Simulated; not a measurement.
# CaMn2P2: varying the input

The task: vary one input for CaMn2P2 at random, run each variation, and where one fails, undo its changes one group at a time.

Method: DFT PBE, scalar-relativistic, plane waves, PAW for the reference; the trials change it, as their inputs show.

1 further run of the same task is left out (it didn't finish).

**1. Starting point**

Symmetry: P-3m1, No. 164, trigonal system. Conventional cell: a = 3.795 Å, b = 3.795 Å, c = 6.782 Å, α = 90.00°, β = 90.00°, γ = 120.00°. Ca (site symmetry -3m) is surrounded by 6 P at 2.91 Å. Mn (site symmetry 3m) is surrounded by 4 P at 2.27 to 2.30 Å. P (site symmetry 3m) has 4 Mn at 2.27 to 2.30 Å and 3 Ca at 2.91 Å as nearest neighbours.

Structure file:

```cif
data_structure
_symmetry_space_group_name_H-M 'P 1'
_symmetry_Int_Tables_number 1
_cell_length_a 3.7946
_cell_length_b 3.7946
_cell_length_c 6.7817
_cell_angle_alpha 90.000
_cell_angle_beta 90.000
_cell_angle_gamma 120.000
_cell_volume 84.57
loop_
_atom_site_label
_atom_site_type_symbol
_atom_site_fract_x
_atom_site_fract_y
_atom_site_fract_z
_atom_site_occupancy
Ca1 Ca 0.00000 0.00000 0.00000 1
Mn1 Mn 0.33333 0.66667 0.61665 1
Mn2 Mn 0.66667 0.33333 0.38335 1
P1 P 0.66667 0.33333 0.71801 1
P2 P 0.33333 0.66667 0.28199 1
```

Source of the structure: the Materials Project (structure only). It is taken as it stands there.

**2. Reference input and run**

Contents of input.yaml:

```yaml
crystal:
  lattice:
    - [3.7945547274, 0.0, 0.0]
    - [-1.8972773637, 3.28618079, 0.0]
    - [0.0, 0.0, 6.781744]
  atoms:
    - { symbol: Ca, position: [0.0, 0.0, 0.0] }
    - { symbol: Mn, position: [0.33333333, 0.66666667, 0.61665], spin: 4.0 }
    - { symbol: Mn, position: [0.66666667, 0.33333333, 0.38335], spin: 4.0 }
    - { symbol: P, position: [0.66666667, 0.33333333, 0.718005] }
    - { symbol: P, position: [0.33333333, 0.66666667, 0.281995] }
basis:
  ecutwfc: 420
kpoints:
  mp_grid: { grid: [6, 6, 2] }
hamiltonian:
  xc: pbe
scf:
  occupations: { method: gaussian, width: 0.1 }
  lower_state_search: "off"
output:
  forces: true
  stress: true
  eigenvalues: true
  populations: true
magnetization:
  spin_polarized: true
```

Run with:

```
> dft run input.yaml --threads 1 --pin off --max-ram 1331MiB --backend cpu --events-out ev --progress --plain --runs-dir out
```

Output, shortened:

```text
Warning: RAYON_NUM_THREADS=1 ignored (pool sized by the plan → 1); use --threads N
[...]
Pseudopotentials: kind: paw
Pseudopotential: Ca, paw, valence charge 10, recommended cutoff 420 eV (normal), Ca.paw
Pseudopotential: Mn, paw, valence charge 15, recommended cutoff 420 eV (normal), Mn.paw
Pseudopotential: P, paw, valence charge 5, recommended cutoff 420 eV (normal), P.paw
Functional definition: PBE
[...]
Crystal: 5 atoms, lattice volume = 84.566 Å³
Basis set: ecut = 420 eV, 1643 PW (Γ), exchange–correlation on 54×54×96 points (8 copies of the dense FFT grid, shifted against one another)
Bands: 35, of which v1, the nominal top of the filled ones, is band 25 counted from 1 (24 counted from 0)
Symmetry: 12 space group operations
Space group: P-3m1 (ITA 164), of the structure as read, at distance tolerance 4.4e-5 Å
Magnetic group: BNS 164.85 (UNI 1315), of the structure as read, at distance tolerance 4.4e-5 Å
k-points: 14 of 72
[...]
Starting moments: Σ|m| = 8 μB on 2 of 5 sites
[...]
SCF iter   1: F=—  HF=-11129.229908 eV  |F-HF|=—  |Δ(HF+E_count)|=         —  Δρ=5.64e-2 (↑5.64e-2 ↓5.00e-2)  dr2=3.00e0  dr2_m=1.89e0  M=5.506 μB ∫|m|=6.233 μB  β_m=0.30  ethr=3.10e-3  ⟨swp⟩=9.5  Hψ=5127  notcnv=0
[...]
spin=Collinear: Kerker preconditioning applied to the charge; magnetization (m = ρ↑ − ρ↓) channel mixes plain (no charge-response kernel on spin).
[...]
SCF converged after 12 iterations
Magnetization: 3.9634 μB (26.9817 up, 23.0183 down)
Absolute magnetization: 4.4909 μB (∫|ρ↑−ρ↓|, with the PAW one-centre terms)
Spin contamination: 0.1376 ħ² per cell (⟨S²⟩ above its minimum at these occupations)
Per-site moments (μB) at R_I (Å): [(-0.001113068207574485, 1.1995802667296849), (1.9028903449593897, 0.936187122057), (1.9028903449593895, 0.9361871220569997), (-0.07844142451449132, 0.9361871220569997), (-0.078441424514491, 0.936187122057)]
Free energy (F): -11129.382779 eV
[...]
E sigma→0 (E₀):  -11129.374303 eV
Entropy (-TS):   -0.016952 eV (-3.390 meV/atom)
Fermi energy:    11.047172 eV
[...]
--- Forces (eV/Å), atoms counted from 1 ---
  atom   1  Ca     0.00000000     0.00000000     0.00000000
  atom   2  Mn    -0.00000000     0.00000000    -0.06638829
  atom   3  Mn     0.00000000    -0.00000000     0.06638829
  atom   4  P      0.00000000     0.00000000     0.01852944
  atom   5  P      0.00000000    -0.00000000    -0.01852944
[...]
--- Stress (GPa, compression-positive) ---
       -0.336761      -0.000000      -0.000000
       -0.000000      -0.336761       0.000000
        0.000000       0.000000      -0.068914
  P = ⅓ Tr σ = -0.2475 GPa (-2.475 kbar)
--- Band table (eV; the first three rows and the last of 28) ---
[...]
--- Löwdin populations: 5 sites ---
  site symbol       q [e]    m [muB]
     0     Ca      8.4457    -0.0008
     1     Mn     14.5944     2.1335
     2     Mn     14.5944     2.1335
     3      P      5.6906    -0.1446
     4      P      5.6906    -0.1446
  spilling = 0.019689 (of n_electrons = 50.000000)
```

Wall time 14 s (1 thread of an x86-64 CPU, shared host); peak memory 0.41 GiB.

Site by site:

```
atom  moment in the atom's sphere (μB)  Löwdin electrons
 Ca1                              0.00              8.45
 Mn2                              1.90             14.59
 Mn3                              1.90             14.59
  P4                             -0.08              5.69
  P5                             -0.08              5.69
```

The Löwdin counts miss 0.98 of the 50 electrons, which the atomic orbitals do not span, so they are no charges.

Read-out: -2225.8749 eV/atom at zero smearing, pressure -0.25 GPa, largest force 0.066 eV/Å and no gap on the mesh. Site moments in spheres: Mn +1.90 (×2), P -0.08 (×2) μB; cell moment 3.96 μB.

These settings were drawn at random to show what each does; none of the numbers is a converged property of the crystal. Energies are extrapolated to zero smearing. Many trials also carry a cap on SCF cycles, which stays when other changes are undone.

**3. Trial 1**

Contents of input.yaml:

```yaml
crystal:
  lattice:
    - [3.7945547274, 0.0, 0.0]
    - [-1.8972773637, 3.28618079, 0.0]
    - [0.0, 0.0, 6.781744]
  atoms:
    - { symbol: Ca, position: [0.0, 0.0, 0.0] }
    - { symbol: Mn, position: [0.3333333333, 0.6666666667, 0.61665], spin: 2.09 }
    - { symbol: Mn, position: [0.6666666667, 0.3333333333, 0.38335], spin: 2.09 }
    - { symbol: P, position: [0.6666666667, 0.3333333333, 0.718005] }
    - { symbol: P, position: [0.3333333333, 0.6666666667, 0.281995] }
basis:
  ecutwfc: 420
kpoints:
  mp_grid: { kspacing: 0.67 }
hamiltonian:
  xc: pbe
scf:
  occupations: { method: gaussian, width: 0.1 }
  lower_state_search: "off"
  convergence: { dr2_threshold: "1e-6 eV" }
output:
  forces: true
  stress: true
  eigenvalues: true
  populations: true
magnetization:
  spin_polarized: true
```

Run with:

```
> dft run input.yaml --threads 1 --pin off --max-ram 1331MiB --backend cpu --events-out ev --progress --plain --runs-dir out
```

Output:

```text
Warning: scf.convergence.dr2_threshold = 1e-6 eV is looser than this run's default, which is 1e-7 eV or tighter. The error in the forces grows as the threshold's square root, so leave the key out unless less accurate forces are enough
Warning: output.stress: scf.convergence.dr2_threshold = 1e-6 eV is looser than the 5e-10 eV advised for a printed stress (1e-10 eV for each atom of the cell: 5). What an SCF threshold leaves in a stress goes as its square root, and in the free energy as the threshold itself, and one threshold admits the most on a small cell: of the crystals measured, under no hybrid functional and no lock of the moments, on runs that ended without the residual-converged pass, on stresses that held no estimate of that error, the worst erred by over 100 MPa in a component at 1e-7 eV an atom and by under 5 at 1e-10. Set scf.convergence.dr2_threshold to 5e-10 eV or tighter. The threshold is an SCF's pass mark: one that does not reach it within its budget of iterations ends unconverged, or closes short of it on a stop that the run arms, and scf.convergence.dr2_threshold's page says what that costs each kind of run
Warning: RAYON_NUM_THREADS=1 ignored (pool sized by the plan → 1); use --threads N
Engine: dft, x86_64-unknown-linux-gnu
Pseudopotentials: kind: paw
Pseudopotential: Ca, paw, valence charge 10, recommended cutoff 420 eV (normal), Ca.paw
Pseudopotential: Mn, paw, valence charge 15, recommended cutoff 420 eV (normal), Mn.paw
Pseudopotential: P, paw, valence charge 5, recommended cutoff 420 eV (normal), P.paw
Functional definition: PBE
  parameter kappa = 0.804
  parameter beta = 0.06672455060314922
  exchange = pbe_x(kappa = kappa, mu = beta*pi^2/3)
  correlation = pbe_c(beta = beta)
Crystal: 5 atoms, lattice volume = 84.566 Å³
Basis set: ecut = 420 eV, 1643 PW (Γ), exchange–correlation on 54×54×96 points (8 copies of the dense FFT grid, shifted against one another)
Bands: 33, of which v1, the nominal top of the filled ones, is band 25 counted from 1 (24 counted from 0)
Symmetry: 12 space group operations
Space group: P-3m1 (ITA 164), of the structure as read, at distance tolerance 4.4e-5 Å
Magnetic group: BNS 164.85 (UNI 1315), of the structure as read, at distance tolerance 4.4e-5 Å
k-points: 6 of 18
Non-local potential: Ca, projectors of the file, l = 0: 3, l = 1: 2, l = 2: 2
Non-local potential: Mn, projectors of the file, l = 0: 3, l = 1: 2, l = 2: 3, l = 3: 1
Non-local potential: P, projectors of the file, l = 0: 2, l = 1: 2, l = 2: 2
PAW form: soft (Blöchl's): semilocal exchange-correlation on the pseudo side does not see the compensation charge
PAW one-centre angular grid: Ca, 110 points (default); XC on 64 Gauss nodes
PAW one-centre angular grid: Mn, 590 points (default); XC on 64 Gauss nodes
PAW one-centre angular grid: P, 110 points (default); XC on 64 Gauss nodes
Initial density: superposition of atomic densities (chi_scale 0.1, normalization cell, long waves kept (reshape's long-wave potential 0.13 eV rms))
Starting moments: Σ|m| = 4.18 μB on 2 of 5 sites
Initial wavefunctions: pseudopotential atomic-orbital guess
Functional: x = pbe(κ = 0.804, μ = 0.2195149727645171), c = pbe(β = 0.06672455060314922)
SCF iter   1: F=—  HF=-11129.793474 eV  |F-HF|=—  |Δ(HF+E_count)|=         —  Δρ=2.49e-2 (↑2.34e-2 ↓2.49e-2)  dr2=2.86e0  dr2_m=8.40e-2  M=3.778 μB ∫|m|=4.141 μB  β_m=1.00  ethr=3.10e-3  ⟨swp⟩=8.3  Hψ=1867  notcnv=0
preconditioner: auto → Resta (q_TF=auto, 2.500 Å⁻¹)  ε∞=13.8  [insulator: Δε(μ)=0.226 eV  Ē_g=5.765 eV  σ=0.100 eV  W_gap=0.76  n_scr=22 (ndim 8)  ℏωp=20.6 eV  f_vac=0.000  D(μ)=2.52/eV (n_scr^D=22)  ε∞_Penn≈13.8]
spin=Collinear: Resta preconditioning applied to the charge; magnetization (m = ρ↑ − ρ↓) channel mixes plain (no charge-response kernel on spin).
SCF iter   2: F=—  HF=-11129.585977 eV  |F-HF|=—  |Δ(HF+E_count)|=   2.07e-1  Δρ=1.67e-2 (↑1.67e-2 ↓1.50e-2)  dr2=1.16e0  dr2_m=1.32e-2  M=3.778 μB ∫|m|=4.334 μB  β_m=1.00  ethr=3.10e-3  ⟨swp⟩=2.2  Hψ=557  notcnv=0  defer=33
SCF iter   3: F=—  HF=-11129.324347 eV  |F-HF|=—  |Δ(HF+E_count)|=   2.62e-1  Δρ=9.73e-3 (↑9.73e-3 ↓8.99e-3)  dr2=4.43e-1  dr2_m=7.93e-4  M=3.781 μB ∫|m|=4.348 μB  β_m=1.00  ethr=2.32e-3  ⟨swp⟩=2.5  Hψ=545  notcnv=0  defer=33
SCF iter   4: F=—  HF=-11129.263642 eV  |F-HF|=—  |Δ(HF+E_count)|=   6.07e-2  Δρ=4.77e-3 (↑4.77e-3 ↓4.45e-3)  dr2=7.22e-2  dr2_m=9.85e-4  M=3.797 μB ∫|m|=4.376 μB  β_m=1.00  ethr=8.87e-4  ⟨swp⟩=2.4  Hψ=565  notcnv=0  defer=32
SCF iter   5: F=—  HF=-11129.254278 eV  |F-HF|=—  |Δ(HF+E_count)|=   9.36e-3  Δρ=2.13e-3 (↑2.13e-3 ↓1.73e-3)  dr2=1.52e-2  dr2_m=1.34e-4  M=3.801 μB ∫|m|=4.388 μB  β_m=1.00  ethr=1.44e-4  ⟨swp⟩=2.1  Hψ=579  notcnv=0  defer=30
SCF iter   6: F=—  HF=-11129.258299 eV  |F-HF|=—  |Δ(HF+E_count)|=   4.02e-3  Δρ=1.18e-3 (↑1.18e-3 ↓1.06e-3)  dr2=2.40e-3  dr2_m=2.48e-5  M=3.800 μB ∫|m|=4.390 μB  β_m=0.30  ethr=3.04e-5  ⟨swp⟩=2.0  Hψ=606  notcnv=0  defer=30
Mixer restart at iter 6: flushing history
spin-set hold released at iteration 6 (site moments contracting): the magnetisation degrees of freedom join the quasi-Newton model from the next iteration; the mixer history was flushed
SCF iter   7: F=—  HF=-11129.261631 eV  |F-HF|=—  |Δ(HF+E_count)|=   3.33e-3  Δρ=8.13e-4 (↑8.13e-4 ↓7.88e-4)  dr2=1.32e-3  dr2_m=3.14e-5  M=3.803 μB ∫|m|=4.393 μB  β_m=0.65  ethr=4.79e-6  ⟨swp⟩=1.0  Hψ=366  notcnv=0  defer=30
SCF iter   8: F=—  HF=-11129.265799 eV  |F-HF|=—  |Δ(HF+E_count)|=   4.17e-3  Δρ=7.99e-4 (↑7.99e-4 ↓7.35e-4)  dr2=2.00e-3  dr2_m=2.26e-5  M=3.809 μB ∫|m|=4.398 μB  β_m=0.56  ethr=2.64e-6  ⟨swp⟩=2.0  Hψ=612  notcnv=0  defer=30
SCF iter   9: F=—  HF=-11129.265675 eV  |F-HF|=—  |Δ(HF+E_count)|=   1.24e-4  Δρ=4.24e-4 (↑4.24e-4 ↓2.04e-4)  dr2=2.74e-4  dr2_m=3.17e-5  M=3.809 μB ∫|m|=4.401 μB  β_m=0.64  ethr=2.64e-6  ⟨swp⟩=2.0  Hψ=465  notcnv=0  defer=30
SCF iter  10: F=—  HF=-11129.265733 eV  |F-HF|=—  |Δ(HF+E_count)|=   5.86e-5  Δρ=1.45e-4 (↑1.45e-4 ↓8.35e-5)  dr2=2.95e-5  dr2_m=4.91e-6  M=3.810 μB ∫|m|=4.402 μB  β_m=0.82  ethr=5.48e-7  ⟨swp⟩=1.5  Hψ=411  notcnv=0  defer=30
SCF iter  11: F=—  HF=-11129.265749 eV  |F-HF|=—  |Δ(HF+E_count)|=   1.54e-5  Δρ=1.76e-5 (↑1.76e-5 ↓1.70e-5)  dr2=1.12e-6  dr2_m=8.84e-8  M=3.811 μB ∫|m|=4.402 μB  β_m=0.91  ethr=5.90e-8  ⟨swp⟩=2.0  Hψ=484  notcnv=0  defer=30
SCF iter  12: F=-11129.265749 eV  HF=-11129.265749 eV  |F-HF|=4.39e-7  |Δ(HF+E_count)|=   4.16e-7  Δρ=1.29e-5 (↑1.29e-5 ↓9.81e-6)  dr2=4.58e-7  dr2_m=2.97e-9  M=3.811 μB ∫|m|=4.403 μB  ethr=2.00e-9  ⟨swp⟩=11.2  Hψ=1864  notcnv=0
SCF 1 converged in 12 iterations: F = -11129.265749 eV  dr2 = 4.58e-7
SCF converged after 12 iterations
Magnetization: 3.8110 μB (26.9055 up, 23.0945 down)
Absolute magnetization: 4.4058 μB (∫|ρ↑−ρ↓|, with the PAW one-centre terms)
Spin contamination: 0.1503 ħ² per cell (⟨S²⟩ above its minimum at these occupations)
Per-site moments (μB) at R_I (Å): [(-0.0010932112489732612, 1.1995802667296849), (1.8580468682496827, 0.936187122057), (1.858046868249683, 0.9361871220569997), (-0.08179920832354297, 0.9361871220569997), (-0.08179920832354245, 0.936187122057)]
Free energy (F): -11129.265749 eV
Harris-Foulkes:  -11129.265749 eV  (|F-HF|=4.39e-7)
Internal energy: -11129.243553 eV  (E = F + TS)
E sigma→0 (E₀):  -11129.254651 eV
Entropy (-TS):   -0.022196 eV (-4.439 meV/atom)
Fermi energy:    11.031708 eV
--- Per-component energies (eV) ---
  E_band       = -646.513343
  E_kinetic    = 1038.899413
  E_local      = -6185.011285  (includes V_loc(G=0)·N_el)
  E_nonlocal   = 613.584060
  E_hartree    = 2576.668615
  E_xc         = -491.713268
  E_vxc        = -589.303536  (∫ρ·V_xc dr)
  E_paw        = -4597.635093  (= ΣΔE_a)
  E_vpaw       = -678.078362  (= ΣTr[D̂ρ^β])
  E_aug_tail   = -0.000020  (compensation charges beyond the density's cutoff)
  E_ewald      = -4084.035975
  E_smearing   = -0.022196  (= −TS)
  E_closure    = -0.000000  (closes the sum)
  Σ components = -11129.265749   (vs F -11129.265749, Δ=0.00e0)
--- Forces (eV/Å), atoms counted from 1 ---
  atom   1  Ca     0.00000000    -0.00000000     0.00000000
  atom   2  Mn    -0.00000000     0.00000000    -0.07027108
  atom   3  Mn     0.00000000    -0.00000000     0.07027108
  atom   4  P      0.00000000    -0.00000000     0.11058599
  atom   5  P     -0.00000000     0.00000000    -0.11058599
  max |Σ_I F_I| component: 1.39e-17 eV/Å
--- Stress (GPa, compression-positive) ---
       -0.846332      -0.000000       0.000000
       -0.000000      -0.846332       0.000000
        0.000000       0.000000       0.741980
  P = ⅓ Tr σ = -0.3169 GPa (-3.169 kbar)
--- Band table (eV; the first three rows and the last of 12) ---
  k-point 0 ↑: bands = ["-69.0176", "-68.9909", "-37.8953", "-37.8953", "-37.8269", "-37.8269", "-37.6246", "-37.5548", "-29.3542", "-10.4586", "-10.3472", "-10.3472", "-0.9981", "0.3532", "5.8528", "7.0140", "7.0140", "7.1470", "7.3335", "7.3335", "9.1295", "9.1295", "9.8704", "10.2973", "10.2973", "12.4689", "12.4689", "13.1048", "13.4950", "13.8129", "13.8129", "14.7355", "14.7355"]
  k-point 1 ↑: bands = ["-69.0176", "-68.9909", "-37.8953", "-37.8953", "-37.8269", "-37.8269", "-37.6246", "-37.5548", "-29.3542", "-10.4599", "-10.3472", "-10.3472", "-0.7245", "-0.0329", "6.0761", "6.9442", "6.9442", "7.2818", "7.4030", "7.4030", "9.2203", "9.2203", "9.8708", "10.2127", "10.2127", "11.6057", "12.6007", "12.6007", "13.2019", "13.2019", "14.7770", "14.9088", "14.9088"]
  k-point 2 ↑: bands = ["-69.0119", "-68.9964", "-37.9026", "-37.8943", "-37.8480", "-37.8217", "-37.6026", "-37.5640", "-29.3423", "-10.4895", "-10.4229", "-10.3784", "-0.0468", "0.6988", "6.0152", "6.2383", "6.9095", "7.4169", "7.5925", "7.9068", "8.8833", "9.0322", "9.3932", "9.7033", "9.9359", "10.4563", "11.0268", "11.1937", "11.7745", "12.6450", "14.2505", "15.0946", "15.8707"]
  k-point 5 ↓: bands = ["-66.8632", "-66.8632", "-35.7356", "-35.7356", "-35.7271", "-35.6256", "-35.6256", "-35.6246", "-29.3369", "-10.4696", "-10.4696", "-10.4209", "0.6942", "0.6942", "6.4865", "6.4865", "7.0051", "7.0936", "8.2759", "8.2759", "9.7752", "10.2484", "10.6881", "10.6881", "11.3256", "11.9986", "11.9986", "12.7496", "12.7496", "13.5992", "15.0253", "15.0253", "15.9199"]
--- Löwdin populations: 5 sites ---
  site symbol       q [e]    m [muB]
     0     Ca      8.4394    -0.0005
     1     Mn     14.6061     2.0737
     2     Mn     14.6061     2.0737
     3      P      5.6710    -0.1545
     4      P      5.6710    -0.1545
  spilling = 0.020129 (of n_electrons = 50.000000)
```

Wall time 7.1 s (1 thread of an x86-64 CPU, shared host); peak memory 0.37 GiB.

The run converges in 12 SCF iterations on 6 irreducible k-points: energy 23.9 meV per atom above the reference, pressure -0.32 GPa, largest force 0.111 eV/Å, no gap on the mesh, cell moment 3.81 μB. It warns that the SCF threshold is loose for the forces; that the typed SCF threshold is loose for the stress.

**4. Trial 2**

Contents of input.yaml:

```yaml
crystal:
  lattice:
    - [3.7945547274, 0.0, 0.0]
    - [-1.8972773637, 3.28618079, 0.0]
    - [0.0, 0.0, 6.781744]
  atoms:
    - { symbol: Ca, position: [0.0, 0.0, 0.0] }
    - { symbol: Mn, position: [0.3333333333, 0.6666666667, 0.61665], spin: 2.09 }
    - { symbol: Mn, position: [0.6666666667, 0.3333333333, 0.38335], spin: 2.09 }
    - { symbol: P, position: [0.6666666667, 0.3333333333, 0.718005] }
    - { symbol: P, position: [0.3333333333, 0.6666666667, 0.281995] }
basis:
  ecutwfc: 420
  ecutrho_ratio: 2.5
kpoints:
  mp_grid: { grid: [3, 3, 2] }
hamiltonian:
  xc: lda
scf:
  occupations: { method: gaussian, width: 0.1 }
  lower_state_search: "off"
  max_iter: 60
output:
  forces: true
  stress: true
  eigenvalues: true
  populations: true
magnetization:
  spin_polarized: true
```

Run with:

```
> dft run input.yaml --threads 1 --pin off --max-ram 1331MiB --backend cpu --events-out ev --progress --plain --runs-dir out
```

Output:

```text
Error: YAML parse error: error: line 14 column 18: invalid u32
  --> <input>:14:18
   |
12 | basis:
13 |   ecutwfc: 420
14 |   ecutrho_ratio: 2.5
   |                  ^ invalid u32
15 | kpoints:
16 |   mp_grid: { grid: [3, 3, 2] }
   |
```

Run time: 0.02 s. Hardware: 1 thread, shared host; peak memory 0.05 GiB.

The program refuses the input.

**5. Trial 2, with the density cutoff set back**

Edit input.yaml of step 4 so:

```diff
@@ -13,3 +13,2 @@
   ecutwfc: 420
-  ecutrho_ratio: 2.5
 kpoints:
```

Run with:

```
> dft run input.yaml --threads 1 --pin off --max-ram 1331MiB --backend cpu --events-out ev --progress --plain --runs-dir out
```

Output, shortened:

```text
[...]
SCF converged after 14 iterations
Magnetization: 3.7559 μB (26.8779 up, 23.1221 down)
Absolute magnetization: 4.1638 μB (∫|ρ↑−ρ↓|, with the PAW one-centre terms)
Spin contamination: 0.1125 ħ² per cell (⟨S²⟩ above its minimum at these occupations)
Per-site moments (μB) at R_I (Å): [(0.008475115687636484, 1.1995802667296849), (1.7763593865141767, 0.936187122057), (1.7763593865141756, 0.9361871220569997), (-0.06112548972128122, 0.9361871220569997), (-0.06112548972128104, 0.936187122057)]
Free energy (F): -10910.437811 eV
[...]
E sigma→0 (E₀):  -10910.427771 eV
Entropy (-TS):   -0.020080 eV (-4.016 meV/atom)
Fermi energy:    10.765624 eV
[...]
--- Forces (eV/Å), atoms counted from 1 ---
  atom   1  Ca    -0.00000000     0.00000000     0.00000000
  atom   2  Mn    -0.00000000     0.00000000    -0.20468577
  atom   3  Mn     0.00000000    -0.00000000     0.20468577
  atom   4  P     -0.00000000    -0.00000000    -0.29729929
  atom   5  P      0.00000000     0.00000000     0.29729929
[...]
--- Stress (GPa, compression-positive) ---
       -8.908706      -0.000000      -0.000000
       -0.000000      -8.908706       0.000000
       -0.000000       0.000000      -7.012222
  P = ⅓ Tr σ = -8.2765 GPa (-82.765 kbar)
--- Band table (eV; the first three rows and the last of 12) ---
[...]
--- Löwdin populations: 5 sites ---
  site symbol       q [e]    m [muB]
     0     Ca      8.4451     0.0016
     1     Mn     14.6342     1.9875
     2     Mn     14.6342     1.9875
     3      P      5.6373    -0.1136
     4      P      5.6373    -0.1136
  spilling = 0.020238 (of n_electrons = 50.000000)
```

It took 7.5 s on 1 thread of an x86-64 CPU, shared host; peak memory 0.35 GiB.

The run converges in 14 SCF iterations on 6 irreducible k-points: pressure -8.28 GPa, largest force 0.297 eV/Å, no gap on the mesh, cell moment 3.76 μB.

(Part 1 of 2 ends here.)
